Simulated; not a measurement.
ZnNi (P4/mmm), clamped-ion strain scan

These are results of DFT r2SCAN, scalar-relativistic, plane waves, PAW, not measurements. Settings: plane waves to 500 eV, k-mesh 18×18×14 (Γ-centred), Gaussian smearing 0.15 eV. No spin polarisation. A magnetic state may lie lower. Energies are free energies at this smearing, counted from the undisturbed cell; pressure is positive in compression.

The undisturbed cell (as given, not relaxed at this level; it stands at -7.9 GPa, and it needn't be the usual structure):

```
Zn Ni
1.0
     2.75418    0.00000    0.00000
     0.00000    2.75418    0.00000
     0.00000    0.00000    3.21400
Zn Ni
1 1
Cartesian
  1.3771 1.3771 1.6070
  0.0000 0.0000 0.0000
```

The cell is strained by ε times the Voigt pattern (0, 0, 0, 0, 1, 0) (xx, yy, zz, yz, xz, xy; engineering shear) with fractional coordinates fixed. The cell is metallic on the mesh throughout.

| ε | ΔE (meV/atom) | stress summed along the pattern (GPa, tension positive) | pressure (GPa) |
| --- | --- | --- | --- |
| -0.1500 | ? | -15.01 | ? |
| -0.0750 | 21.0 | -7.60 | -6.9 |
| 0.0000 | 0.0 | 0.00 | -7.9 |
| 0.0187 | 1.3 | 1.92 | -7.9 |
| 0.0375 | 5.3 | 3.84 | -7.7 |
| 0.0562 | ? | 5.73 | ? |
| 0.0937 | 32.8 | 9.45 | -6.3 |
| 0.1125 | 47.2 | 11.31 | -5.6 |
| 0.1312 | 64.1 | 13.16 | -4.8 |

By symmetry 0.1500 repeats -0.1500, -0.1125 repeats 0.1125, 0.0750 repeats -0.0750, -0.0375 repeats 0.0375 in energy, with the opposite slope along the path.

(1) Give the withheld values.

## Answers

(1) ΔE (meV/atom) at ε = -0.1500: 83.8; pressure (GPa) at ε = -0.1500: -3.8; ΔE (meV/atom) at ε = 0.0562: 11.8; pressure (GPa) at ε = 0.0562: -7.4.

Run times: 9 of the runs behind this (r2SCAN single point; inputs of 2 atoms) took 39 to 82 s of wall time each (median 81 s), on one thread of Arm Neoverse V1 or Arm Neoverse V2. Launch command: `dft run input.yaml --threads 1 --pin off --max-ram 2560MiB --backend cpu --events-out ev --progress --plain --runs-dir out`. The hosts were shared, and the program was a development build.
